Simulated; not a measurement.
**LaBi: pressure up to the limit of the methods**

One table from this session's results is given with a row withheld; the runs are named, their logs left out.

The COD entry's cell or inner coordinates are ideal or old and differ from later refinements, so a difference from it is no clean test against experiment.

Computed with an electronic-structure code (DFT r²SCAN, with the methods named in each step, unless a step's input says otherwise).

## The starting structure

The structure is cubic, space group Fm-3m (No. 225). Conventional cell: a = 6.565 Å, b = 6.565 Å, c = 6.565 Å, α = 90.00°, β = 90.00°, γ = 90.00°. La (site symmetry m-3m) is surrounded by 6 Bi at 3.28 Å. Bi (site symmetry m-3m) is surrounded by 6 La at 3.28 Å.

Coordinates:

```cif
data_structure
_symmetry_space_group_name_H-M 'Fm-3m'
_symmetry_Int_Tables_number 225
_cell_length_a 6.5650
_cell_length_b 6.5650
_cell_length_c 6.5650
_cell_angle_alpha 90.000
_cell_angle_beta 90.000
_cell_angle_gamma 90.000
_cell_volume 282.95
loop_
_atom_site_label
_atom_site_type_symbol
_atom_site_symmetry_multiplicity
_atom_site_Wyckoff_symbol
_atom_site_fract_x
_atom_site_fract_y
_atom_site_fract_z
_atom_site_occupancy
La1 La 4 a 0.00000 0.00000 0.00000 1
Bi1 Bi 4 b 0.50000 0.00000 0.00000 1
```

The file gives the conventional cell by its symmetry; the runs use the cell typed in the input.

Whether this phase is the stable one at these pressures isn't tested.

Atoms are numbered in the order of the input: La1, Bi2.

Set-up of the first run:

Input file input.yaml:

```yaml
crystal:
  lattice:
    - [0.0, 3.2825, 3.2825]
    - [3.2825, 0.0, 3.2825]
    - [3.2825, 3.2825, 0.0]
  atoms:
    - { symbol: La, position: [0.0, 0.0, 0.0] }
    - { symbol: Bi, position: [0.5, 0.5, 0.5] }
kpoints:
  mp_grid: { grid: [10, 10, 10] }
  band_path:
    path:
      - [0.0, 0.0, 0.0]
      - [0.5, 0.0, 0.5]
      - [0.625, 0.25, 0.625]
      - [0.375, 0.375, 0.75]
      - [0.0, 0.0, 0.0]
      - [0.5, 0.5, 0.5]
      - [0.5, 0.25, 0.75]
      - [0.5, 0.0, 0.5]
    npoints: 14
scf:
  occupations: { method: fermi_dirac, width: 0.05 }
hamiltonian:
  xc: r2scan
  pseudopotentials: { kind: all_electron, lapw: { basis_error: 0.001 } }
output:
  forces: true
  stress: true
  eigenvalues: true
  populations: true
```

The run is started by

```sh
> dft run input.yaml --threads 1 --pin off --max-ram 2048MiB --backend cpu --events-out ev --progress --plain --runs-dir out
```

Among the steps run: The reference volume, LAPW; Volume scaled by 1, crystal datasets; Volume scaled by 0.75, LAPW; Volume scaled by 0.65, LAPW; Volume scaled by 0.45, LAPW; Volume scaled by 0.45, crystal datasets.

One table of the session follows, with a row left open; its other results are not shown here.

```
          method  volume over the first  volume (Å³/atom)  pressure (GPa)
            LAPW                      1            35.368            2.46
            LAPW                   0.75            26.526           33.28
            LAPW                   0.65            22.989           63.38
            LAPW                   0.45            15.916          232.01
             PAW                      1            35.368            2.44
             PAW                   0.75                 ?               ?
             PAW                   0.65            22.989           63.29
             PAW                   0.45            15.916          232.18
crystal datasets                      1            35.368            2.46
crystal datasets                   0.45            15.916          232.01
```

Q: Estimate the row for PAW, 0.75 from the others.

As computed: volume (Å³/atom): 26.526; pressure (GPa): 33.22.

To keep in mind: Rows by PAW come from runs of the same series that aren't printed here. A fit over so wide a range leans to the high pressures, so B₀ can be off by several per cent. Spin-orbit coupling is left out, though the cell holds Bi; in elements this heavy it can shift bands and gaps by tenths of an eV. Warnings in the runs' records: gradients without spin orbit, stress scf threshold loose, crystal datasets made.

Run times: 14 timed runs behind this (inputs of 2 atoms) took 3.4 to 21 s of wall time each (median 7.9 s), on one thread of Intel Xeon 6975P-C (Granite Rapids). The hosts were shared, and the program was a development build.
